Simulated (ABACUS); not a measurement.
The system is MnBr2.

```
Br Mn
1.0
     3.82000    0.00000    0.00000
    -1.91000    3.30822    0.00000
     0.00000    0.00000    6.19000
Br Mn
2 1
Direct
  0.66667 0.33333 0.75000
  0.33333 0.66667 0.25000
  0.00000 0.00000 0.00000
```

| Property | Result |
| --- | --- |
| Program | ABACUS 3.10.1 |
| Task | single point |
| Functional | PBEsol |
| Potentials or basis | PseudoDojo NC SR 0.4.1 PBEsol standard |
| Cutoff | 1320 eV |
| Density cutoff | 5279 eV |
| Basis | plane waves |
| k mesh | 8 × 8 × 5 |
| Occupations | fermi-dirac, width 0.05 eV |
| Spin | collinear spin, ferromagnetic start |
| Starting moments | [0.0, 0.0, 4.0] μB |

On this cell: pressure -1.4 GPa; largest force 0.390 eV/Å; net moment 5.00 μB per cell; band gap on the k mesh 1.45 eV, indirect (least direct gap 1.52 eV).

The same run follows on a disturbed copy (atoms moved at random, drawn with an rms of 0.05 Å):

```
Br Mn
1.0
     3.82000    0.00000    0.00000
    -1.91000    3.30822    0.00000
     0.00000    0.00000    6.19000
Br Mn
2 1
Cartesian
  1.9022 1.1251 4.6647
  0.0271 2.2574 1.5067
  0.0127 -0.0251 -0.0037
```

Task: What changes?

Result: The energy moves by -4.4 meV/atom; pressure -0.6 GPa; largest force 0.214 eV/Å; net moment 5.00 μB per cell; band gap on the k mesh 1.39 eV, indirect (least direct gap 1.47 eV).

Forces in eV/Å, atoms in the order of the input:
```
Br   0.033 -0.045  0.207
Br  -0.037 -0.093 -0.162
Mn   0.003  0.138 -0.045
```

Stress tensor (GPa, compression positive):
```
-0.70  0.01 -0.18
 0.01 -0.70 -0.12
-0.18 -0.12 -0.39
```

Caveats: an odd mesh through Γ misses points on the zone boundary, where band edges often lie; the cell's inner coordinates are idealised or old, which leaves forces on the atoms; this functional lacks dispersion, which binds the layers, so the pressure and a relaxed spacing across them are unreliable (some runs).

Timing: of two timed runs behind this (PBEsol single point; inputs of 3 atoms), the shorter took 46 s of wall time and the longer 3 min, on 4 MPI ranks of Intel Xeon 6975P-C (Granite Rapids). Launch command: `OMP_NUM_THREADS=1 mpirun -np 4 abacus > log`. The hosts were shared with other jobs.
